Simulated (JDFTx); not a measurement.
Input of a JDFTx 1.7.0 (patched build) run:

The input CaCl2.in:

```
lattice \
   12.1041464334     0.0000000000     0.0000000000 \
    0.0000000000    12.1041464334     0.0000000000 \
    0.0000000000     0.0000000000     7.9072291168
coords-type Lattice
ion Ca     0.0057160000     0.0079290000     0.0055290000 1
ion Ca     0.5021340000     0.5013370000     0.4915650000 1
ion Cl     0.1937990000     0.8049430000     0.4930570000 1
ion Cl     0.3105340000     0.2975190000     0.0005740000 1
ion Cl     0.8035930000     0.1986960000     0.4986740000 1
ion Cl     0.6965770000     0.6917570000    -0.0077380000 1

ion-species pseudo/Ca.upf
ion-species pseudo/Cl.upf
elec-cutoff 34 272
elec-ex-corr gga-PBEsol
kpoint-folding 4 4 7
elec-smearing Fermi 0.0018374661
elec-n-bands 32
electronic-SCF nIterations 100 energyDiffThreshold 1e-09
electronic-minimize nIterations 30 energyDiffThreshold 1e-7
converge-empty-states yes
forces-output-coords Cartesian

dump-name run.$VAR
dump End Ecomponents EigStats BandEigs Kpoints Forces Stress
```

Potentials or basis: PseudoDojo-SR-PBEsol-0.4.1-standard with smoothed tails.

Launch:

```sh
$ jdftx -c 1 -i CaCl2.in -o CaCl2.out
```

Problem. Estimate the pressure.

Solution. -1.0 GPa.

Problem. Predict the Loewdin charges.

Solution. Ca +1.62; Cl -0.70 e.

Problem. What does it give for the band gap on the k mesh?

Solution. 5.25 eV, direct.

Problem. Predict the largest force.

Solution. 0.294 eV/Å.

Forces on the atoms (eV/Å):
```
Ca  -0.185 -0.167 -0.157
Ca  -0.039  0.033  0.073
Cl   0.025 -0.028  0.110
Cl   0.053  0.104 -0.081
Cl   0.069 -0.056  0.043
Cl   0.078  0.114  0.013
```

Caveat: the empty levels aren't tightly converged; an odd mesh through Γ misses points on the zone boundary, where band edges often lie.

Timing: a run of the PBEsol single point behind this (6 atoms in its input) took 23 min (wall time) on one thread of Intel Xeon Platinum 8488C (Sapphire Rapids). The host was shared with other jobs, which can slow a run.
